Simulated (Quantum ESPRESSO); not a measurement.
# CrN (F-43m) in Quantum ESPRESSO: further runs

The runs below take CrN through band structure, with LDA, r2SCAN.

All numbers are computed with Quantum ESPRESSO 7.5; they aren't measurements. Logs are shortened: lines on timing, memory, paths and dates and some standing lists are left out, and cuts for length are marked.

## 1. The structure

Symmetry: F-43m, No. 216, cubic system. Conventional cell: a = 4.400 Å, b = 4.400 Å, c = 4.400 Å, α = 90.00°, β = 90.00°, γ = 90.00°. Cr (site symmetry -43m) is surrounded by 4 N at 1.91 Å. N (site symmetry -43m) is surrounded by 4 Cr at 1.91 Å.

The cell comes from a database or a generator and needn't be the stable form of this composition.

## 2. Band structure, LDA, collinear spin, ferromagnetic start

Contents of pw.in:

```
&CONTROL
  calculation = 'scf'
  prefix = 'pwscf'
  outdir = './tmp'
  pseudo_dir = './pseudo'
  tprnfor = .true.
  tstress = .true.
  disk_io = 'low'
/
&SYSTEM
  ibrav = 0
  nat = 2
  ntyp = 2
  ecutwfc = 45
  ecutrho = 360
  nbnd = 19
  occupations = 'smearing'
  smearing = 'fd'
  degauss = 0.00367493
  nspin = 2
  starting_magnetization(1) = 0.2143
  starting_magnetization(2) = 0
/
&ELECTRONS
  conv_thr = 4d-10
  electron_maxstep = 120
  mixing_beta = 0.3
/
ATOMIC_SPECIES
Cr    51.9961 cr_lda_v1.5.uspp.F.UPF
N     14.0070 n_lda_v1.2.uspp.F.UPF
CELL_PARAMETERS angstrom
   0.0000000000    2.1998582200    2.1998582200
   2.1998582200    0.0000000000    2.1998582200
   2.1998582200    2.1998582200    0.0000000000
ATOMIC_POSITIONS crystal
Cr     0.7500000000    0.7500000000    0.7500000000
N      0.0000000000    0.0000000000    0.0000000000
K_POINTS automatic
10 10 10 0 0 0
```

Contents of bands.in:

```
&CONTROL
  calculation = 'bands'
  prefix = 'pwscf'
  outdir = './tmp'
  pseudo_dir = './pseudo'
  disk_io = 'low'
  verbosity = 'high'
/
&SYSTEM
  ibrav = 0
  nat = 2
  ntyp = 2
  ecutwfc = 45
  ecutrho = 360
  nbnd = 19
  occupations = 'smearing'
  smearing = 'fd'
  degauss = 0.00367493
  nspin = 2
  starting_magnetization(1) = 0.2143
  starting_magnetization(2) = 0
/
&ELECTRONS
  conv_thr = 1d-08
  electron_maxstep = 120
  mixing_beta = 0.3
  diago_full_acc = .true.
  startingwfc = 'random'
/
ATOMIC_SPECIES
Cr    51.9961 cr_lda_v1.5.uspp.F.UPF
N     14.0070 n_lda_v1.2.uspp.F.UPF
CELL_PARAMETERS angstrom
   0.0000000000    2.1998582200    2.1998582200
   2.1998582200    0.0000000000    2.1998582200
   2.1998582200    2.1998582200    0.0000000000
ATOMIC_POSITIONS crystal
Cr     0.7500000000    0.7500000000    0.7500000000
N      0.0000000000    0.0000000000    0.0000000000
K_POINTS crystal
60
 0.0000000000  0.0000000000  0.0000000000 1
 0.0625000000  0.0000000000  0.0625000000 1
 0.1250000000  0.0000000000  0.1250000000 1
 0.1875000000  0.0000000000  0.1875000000 1
 0.2500000000  0.0000000000  0.2500000000 1
 0.3125000000  0.0000000000  0.3125000000 1
 0.3750000000  0.0000000000  0.3750000000 1
 0.4375000000  0.0000000000  0.4375000000 1
 0.5000000000  0.0000000000  0.5000000000 1
 0.5000000000  0.0625000000  0.5625000000 1
 0.5000000000  0.1250000000  0.6250000000 1
 0.5000000000  0.1875000000  0.6875000000 1
 0.5000000000  0.2500000000  0.7500000000 1
 0.4375000000  0.3125000000  0.7500000000 1
 0.3750000000  0.3750000000  0.7500000000 1
 0.3375000000  0.3375000000  0.6750000000 1
 0.3000000000  0.3000000000  0.6000000000 1
 0.2625000000  0.2625000000  0.5250000000 1
 0.2250000000  0.2250000000  0.4500000000 1
 0.1875000000  0.1875000000  0.3750000000 1
 0.1500000000  0.1500000000  0.3000000000 1
 0.1125000000  0.1125000000  0.2250000000 1
 0.0750000000  0.0750000000  0.1500000000 1
 0.0375000000  0.0375000000  0.0750000000 1
 0.0000000000  0.0000000000  0.0000000000 1
 0.0625000000  0.0625000000  0.0625000000 1
 0.1250000000  0.1250000000  0.1250000000 1
 0.1875000000  0.1875000000  0.1875000000 1
 0.2500000000  0.2500000000  0.2500000000 1
 0.3125000000  0.3125000000  0.3125000000 1
 0.3750000000  0.3750000000  0.3750000000 1
 0.4375000000  0.4375000000  0.4375000000 1
 0.5000000000  0.5000000000  0.5000000000 1
 0.5250000000  0.4500000000  0.5250000000 1
 0.5500000000  0.4000000000  0.5500000000 1
 0.5750000000  0.3500000000  0.5750000000 1
 0.6000000000  0.3000000000  0.6000000000 1
 0.6250000000  0.2500000000  0.6250000000 1
 0.5833333333  0.2500000000  0.6666666667 1
 0.5416666667  0.2500000000  0.7083333333 1
 0.5000000000  0.2500000000  0.7500000000 1
 0.5000000000  0.2857142857  0.7142857143 1
 0.5000000000  0.3214285714  0.6785714286 1
 0.5000000000  0.3571428571  0.6428571429 1
 0.5000000000  0.3928571429  0.6071428571 1
 0.5000000000  0.4285714286  0.5714285714 1
 0.5000000000  0.4642857143  0.5357142857 1
 0.5000000000  0.5000000000  0.5000000000 1
 0.4821428571  0.4821428571  0.5357142857 1
 0.4642857143  0.4642857143  0.5714285714 1
 0.4464285714  0.4464285714  0.6071428571 1
 0.4285714286  0.4285714286  0.6428571429 1
 0.4107142857  0.4107142857  0.6785714286 1
 0.3928571429  0.3928571429  0.7142857143 1
 0.3750000000  0.3750000000  0.7500000000 1
 0.6250000000  0.2500000000  0.6250000000 1
 0.5937500000  0.1875000000  0.5937500000 1
 0.5625000000  0.1250000000  0.5625000000 1
 0.5312500000  0.0625000000  0.5312500000 1
 0.5000000000  0.0000000000  0.5000000000 1
```

Potentials or basis: GBRV 1.5 LDA.

Launch:

```
OMP_NUM_THREADS=1 mpirun -n 2 pw.x -nk 2 -in pw.in > pw.out
OMP_NUM_THREADS=1 mpirun -n 2 pw.x -nk 2 -in bands.in > bands.out
```

pw.out:

```text
This program is part of the open-source Quantum ESPRESSO suite
     for quantum simulation of materials; please cite
[... 13 lines left out ...]
     --------------------
     sticks:   dense  smooth     PW     G-vecs:    dense   smooth      PW
     Sum         847     433    139                16529     5961    1067

     Using Slab Decomposition

     bravais-lattice index     =            0
     lattice parameter (alat)  =       5.8791  a.u.
     unit-cell volume          =     143.6847 (a.u.)^3
     number of atoms/cell      =            2
     number of atomic types    =            2
     number of electrons       =        19.00
     number of Kohn-Sham states=           19
     kinetic-energy cutoff     =      45.0000  Ry
     charge density cutoff     =     360.0000  Ry
     scf convergence threshold =      4.0E-10
     mixing beta               =       0.3000
     number of iterations used =            8  plain     mixing
     Exchange-correlation= SLA  PZ   NOGX NOGC
                           (   1   1   0   0   0   0   0)

     celldm(1)=   5.879069  celldm(2)=   0.000000  celldm(3)=   0.000000
     celldm(4)=   0.000000  celldm(5)=   0.000000  celldm(6)=   0.000000

     crystal axes: (cart. coord. in units of alat)
               a(1) = (   0.000000   0.707107   0.707107 )
               a(2) = (   0.707107   0.000000   0.707107 )
               a(3) = (   0.707107   0.707107   0.000000 )

     reciprocal axes: (cart. coord. in units 2 pi/alat)
               b(1) = ( -0.707107  0.707107  0.707107 )
               b(2) = (  0.707107 -0.707107  0.707107 )
               b(3) = (  0.707107  0.707107 -0.707107 )

     PseudoPot. # 1 for Cr read from file:
     cr_lda_v1.5.uspp.F.UPF
     Pseudo is Ultrasoft + core correction, Zval = 14.0
     Generated by new atomic code, or converted to UPF format
     Using radial grid of  857 points,  6 beta functions with:
                l(1) =   0
                l(2) =   0
                l(3) =   1
                l(4) =   1
                l(5) =   2
                l(6) =   2
     Q(r) pseudized with  8 coefficients,  rinner =    0.950   0.950   0.950
                                                       0.950   0.950

     PseudoPot. # 2 for N  read from file:
     n_lda_v1.2.uspp.F.UPF
     Pseudo is Ultrasoft + core correction, Zval =  5.0
     Generated by new atomic code, or converted to UPF format
     Using radial grid of  729 points,  4 beta functions with:
                l(1) =   0
                l(2) =   0
                l(3) =   1
                l(4) =   1
     Q(r) pseudized with  8 coefficients,  rinner =    0.900   0.900   0.900

     atomic species   valence    mass     pseudopotential
     Cr               14.00    51.99610     Cr( 1.00)
     N                 5.00    14.00700     N ( 1.00)

     Starting magnetic structure
     atomic species   magnetization
     Cr              0.214
     N               0.000

     24 Sym. Ops. (no inversion) found

   Cartesian axes

     site n.     atom                  positions (alat units)
         1        Cr     tau(   1) = (   1.0606602   1.0606602   1.0606602  )
         2        N      tau(   2) = (   0.0000000   0.0000000   0.0000000  )

     number of k points=    47  Fermi-Dirac smearing, width (Ry)=  0.0037
                       cart. coord. in units 2pi/alat
        k(    1) = (   0.0000000   0.0000000   0.0000000), wk =   0.0010000
        k(    2) = (   0.0707107   0.0707107  -0.0707107), wk =   0.0080000
        k(    3) = (   0.1414214   0.1414214  -0.1414214), wk =   0.0080000
        k(    4) = (   0.2121320   0.2121320  -0.2121320), wk =   0.0080000
        k(    5) = (   0.2828427   0.2828427  -0.2828427), wk =   0.0080000
        k(    6) = (  -0.3535534  -0.3535534   0.3535534), wk =   0.0040000
[... 39 lines left out ...]
        k(   46) = (  -0.0707107  -0.3535534   0.6363961), wk =   0.0240000
        k(   47) = (  -0.7071068   0.2828427   0.0000000), wk =   0.0120000

[... 3 lines left out ...]

     Check: negative core charge=   -0.000009
     Generating pointlists ...
     new r_m :   0.2526 (alat units)  1.4851 (a.u.) for type    1
     new r_m :   0.2526 (alat units)  1.4851 (a.u.) for type    2

     Initial potential from superposition of free atoms

     starting charge      18.0000, renormalised to      19.0000

     negative rho (up, down):  4.505E-04 2.897E-04
     Starting wfcs are   14 randomized atomic wfcs +    5 random wfcs

     Self-consistent Calculation

     iteration #  1     ecut=    45.00 Ry     beta= 0.30
     Davidson diagonalization with overlap
     ethr =  1.00E-02,  avg # of iterations =  5.2

     negative rho (up, down):  4.490E-04 5.012E-04
[... 151 lines left out ...]
     iteration # 14     ecut=    45.00 Ry     beta= 0.30
     Davidson diagonalization with overlap
     ethr =  3.60E-12,  avg # of iterations =  1.1

     negative rho (up, down):  0.000E+00 7.826E-04

     Magnetic moment per site  (integrated on atomic sphere of radius R)
     atom   1 (R=0.253)  charge= 10.7396  magn=  1.4123
     atom   2 (R=0.253)  charge=  4.0969  magn= -0.0841

     End of self-consistent calculation

 ------ SPIN UP ------------

          k = 0.0000 0.0000 0.0000 (   725 PWs)   bands (ev):

   -58.9165 -30.5477 -30.5477 -30.5477  -2.9699   7.7121   7.7121   7.7121
    12.2363  12.2363  16.0538  17.4493  17.4493  17.4493  28.4031  28.4031
    28.4031  33.1783  34.3838

          k = 0.0707 0.0707-0.0707 (   728 PWs)   bands (ev):
[... 175 lines left out ...]
   -58.8927 -30.7036 -30.6066 -30.6066  -1.1704   6.2131   9.3865   9.3865
    11.2605  12.8950  13.8105  14.0370  14.0370  21.0686  24.7142  27.6919
    30.0794  30.0794  36.8433

          k = 0.2828 0.1414 0.0000 (   729 PWs)   bands (ev):

   -58.9068 -30.6195 -30.5747 -30.5621  -2.2425   6.9650   8.0753   8.1288
    11.7861  12.4417  15.8010  16.0617  16.9181  18.7280  25.4228  27.2066
    29.7493  30.0956  34.9787

          k = 0.3536 0.2121-0.0707 (   737 PWs)   bands (ev):
[... 85 lines left out ...]
   -58.8927 -30.6756 -30.6348 -30.6074  -1.1780   6.9211   8.5684   9.4261
    11.0808  12.3381  13.2003  14.1702  15.1779  22.2357  24.7959  27.1481
    27.2339  33.2585  36.3783

 ------ SPIN DOWN ----------

          k = 0.0000 0.0000 0.0000 (   725 PWs)   bands (ev):

   -57.1173 -28.8042 -28.8042 -28.8042  -2.9342   8.1535   8.1535   8.1535
    13.9623  13.9623  16.2114  18.2743  18.2743  18.2743  28.8902  28.8902
    28.8902  33.3247  34.8599

          k = 0.0707 0.0707-0.0707 (   728 PWs)   bands (ev):
[... 175 lines left out ...]
   -57.0911 -28.9805 -28.8699 -28.8699  -1.1543   6.5748   9.6039   9.6039
    12.1210  14.7323  15.1283  15.2069  15.2069  21.8599  25.2076  28.2285
    30.3885  30.3885  37.0615

          k = 0.2828 0.1414 0.0000 (   729 PWs)   bands (ev):

   -57.1066 -28.8854 -28.8344 -28.8203  -2.2153   7.3201   8.4791   8.5444
    13.3115  14.1712  16.5936  17.1086  17.9112  19.0056  25.8036  27.6626
    30.2884  30.6188  35.4759

          k = 0.3536 0.2121-0.0707 (   737 PWs)   bands (ev):
[... 85 lines left out ...]
   -57.0911 -28.9493 -28.9014 -28.8709  -1.1614   7.2936   8.7749   9.5994
    11.9627  13.6872  14.8650  15.4686  16.5507  22.8587  25.1643  27.5376
    27.6450  33.7691  36.9132

     the Fermi energy is    13.3792 ev

!    total energy              =    -195.71525025 Ry
     estimated scf accuracy    <          3.9E-11 Ry
     smearing contrib. (-TS)   =      -0.00106824 Ry
     internal energy E=F+TS    =    -195.71418201 Ry

     The total energy is F=E-TS. E is the sum of the following terms:
     one-electron contribution =     -83.25624094 Ry
     hartree contribution      =      50.37634614 Ry
     xc contribution           =     -27.46136451 Ry
     ewald contribution        =    -135.37292271 Ry

     total magnetization       =     1.67 Bohr mag/cell
     absolute magnetization    =     1.86 Bohr mag/cell

     convergence has been achieved in  14 iterations

     negative rho (up, down):  0.000E+00 7.826E-04

     Forces acting on atoms (cartesian axes, Ry/au):

     atom    1 type  1   force =    -0.00000000   -0.00000000    0.00000000
     atom    2 type  2   force =     0.00000000    0.00000000   -0.00000000

     Total force =     0.000000     Total SCF correction =     0.000000

     Computing stress (Cartesian axis) and pressure

     negative rho (up, down):  0.000E+00 7.826E-04
          total   stress  (Ry/bohr**3)                   (kbar)     P=     -173.11
  -0.00117675   0.00000000   0.00000000         -173.11        0.00        0.00
   0.00000000  -0.00117675   0.00000000            0.00     -173.11        0.00
   0.00000000   0.00000000  -0.00117675            0.00        0.00     -173.11

=------------------------------------------------------------------------------=
   JOB DONE.
=------------------------------------------------------------------------------=
```

Run time: 21 s. Hardware: 2 MPI ranks of Intel Xeon Platinum 8259CL at 2.50GHz (Skylake/Cascade Lake), shared host; peak memory 0.18 GiB.

Results:

| Quantity | Value |
| --- | --- |
| Free energy | -2662.8416 eV |
| Pressure | -17.3 GPa |
| Band gap on the k mesh | none (metal or under the smearing width) |
| Net moment | 1.67 μB per cell |
| Absolute moment | 1.86 μB per cell |
| Site moments | Cr +1.41; N -0.08 μB |
| Valence electrons inside the program's atomic spheres | Cr 10.74; N 4.10 |

Levels at the corners of the path, in eV from the Fermi level:
Spin up:
| point | band 8 | band 9 | band 10 | band 11 | band 12 | band 13 |
| --- | --- | --- | --- | --- | --- | --- |
| Γ | -5.67 | -1.14 | -1.14 | 2.67 | 4.07 | 4.07 |
| X | -3.99 | -2.12 | -0.48 | 0.43 | 0.66 | 0.66 |
| W | -3.95 | -2.32 | -1.09 | -0.18 | 0.80 | 1.86 |
| K | -4.37 | -2.28 | -0.85 | 0.00 | 1.16 | 1.51 |
| Γ | -5.67 | -1.14 | -1.14 | 2.67 | 4.07 | 4.07 |
| L | -5.16 | -0.76 | -0.76 | -0.21 | 2.51 | 2.51 |
| U | -4.37 | -2.28 | -0.85 | 0.00 | 1.16 | 1.51 |
| W | -3.95 | -2.32 | -1.09 | -0.18 | 0.80 | 1.86 |
| L | -5.16 | -0.76 | -0.76 | -0.21 | 2.51 | 2.51 |
| K | -4.37 | -2.28 | -0.85 | 0.00 | 1.16 | 1.51 |
| U | -4.37 | -2.28 | -0.85 | 0.00 | 1.16 | 1.51 |
| X | -3.99 | -2.12 | -0.48 | 0.43 | 0.66 | 0.66 |
Spin down:
```csv
point,band 5,band 6,band 7,band 8,band 9,band 10,band 11,band 12,band 13,band 14
Γ,-16.31,-5.23,-5.23,-5.23,0.58,0.58,2.83,4.90,4.90,4.90
X,-14.53,-6.80,-3.78,-3.78,-1.26,1.35,1.75,1.83,1.83,8.48
W,-14.54,-5.95,-4.75,-3.78,-1.43,0.24,1.49,2.11,3.24,9.64
K,-14.57,-6.21,-4.40,-4.05,-1.28,0.76,1.25,2.57,2.73,9.19
Γ,-16.31,-5.23,-5.23,-5.23,0.58,0.58,2.83,4.90,4.90,4.90
L,-14.95,-6.30,-4.71,-4.71,0.91,0.91,0.91,3.38,3.38,7.78
U,-14.57,-6.21,-4.40,-4.05,-1.28,0.76,1.25,2.57,2.73,9.19
W,-14.54,-5.95,-4.75,-3.78,-1.43,0.24,1.49,2.11,3.24,9.64
L,-14.95,-6.30,-4.71,-4.71,0.91,0.91,0.91,3.38,3.38,7.78
K,-14.57,-6.21,-4.40,-4.05,-1.28,0.76,1.25,2.57,2.73,9.19
U,-14.57,-6.21,-4.40,-4.05,-1.28,0.76,1.25,2.57,2.73,9.19
X,-14.53,-6.80,-3.78,-3.78,-1.26,1.35,1.75,1.83,1.83,8.48
```

Caveat: so large a pressure means that the cell lies far from this level's equilibrium, or that cutoff or potentials fall short; a cell with one magnetic atom can't hold antiferromagnetic order, which such compounds often take.

(Continued in part 2 of 2.)
